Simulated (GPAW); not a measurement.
Bi:

```
CELL_PARAMETERS angstrom
-1.98143 1.98143 1.98143
1.98143 -1.98143 1.98143
1.98143 1.98143 -1.98143
ATOMIC_POSITIONS crystal
Bi 0.00000 0.00000 0.00000
```

This isn't the form of Bi at room conditions, which is rhombohedral.

```yaml
Program: GPAW 26.7.0
Task: relaxation of cell and atoms
Functional: PBEsol
Dispersion: D3
Potentials_or_basis: PAW data sets generated in the run's folder for this functional
Cutoff: 600 eV
Basis: pw
k_mesh: 9 × 9 × 9
Occupations: fermi-dirac, width 0.05 eV
Spin: no spin polarisation
```

At the start: pressure -3.1 GPa; volume 31.12 Å³/atom.

Q: How do energy, volume and symmetry change on relaxing?

A: Over 3 steps the energy falls by 17.7 meV/atom and the volume is 29.27 Å³/atom (-5.9 %); space group Im-3m (No. 229, to 0.05 Å).

Step by step:
```
step  energy change (eV)  largest force (eV/Å)  pressure (GPa)  volume (Å³)
   1              0.0000                0.0000           -3.14        31.12
   2             -0.0123                0.0000           -1.85        30.31
   3             -0.0177                0.0000            0.08        29.27
```

Final structure:
```cif
data_structure
_symmetry_space_group_name_H-M 'P 1'
_symmetry_Int_Tables_number 1
_cell_length_a 3.3625
_cell_length_b 3.3625
_cell_length_c 3.3625
_cell_angle_alpha 109.471
_cell_angle_beta 109.471
_cell_angle_gamma 109.471
_cell_volume 29.27
loop_
_atom_site_label
_atom_site_type_symbol
_atom_site_fract_x
_atom_site_fract_y
_atom_site_fract_z
_atom_site_occupancy
Bi1 Bi 0.00000 0.00000 0.00000 1
```

Caveat: the real-space grid changes only in steps as the cell moves; pairwise dispersion overbinds metals, which lowers pressure and volume.

The PBEsol+D3 cell relaxation behind this took 32 s on one thread of Intel Xeon Platinum 8488C (Sapphire Rapids). The host was shared, so the time is rough.
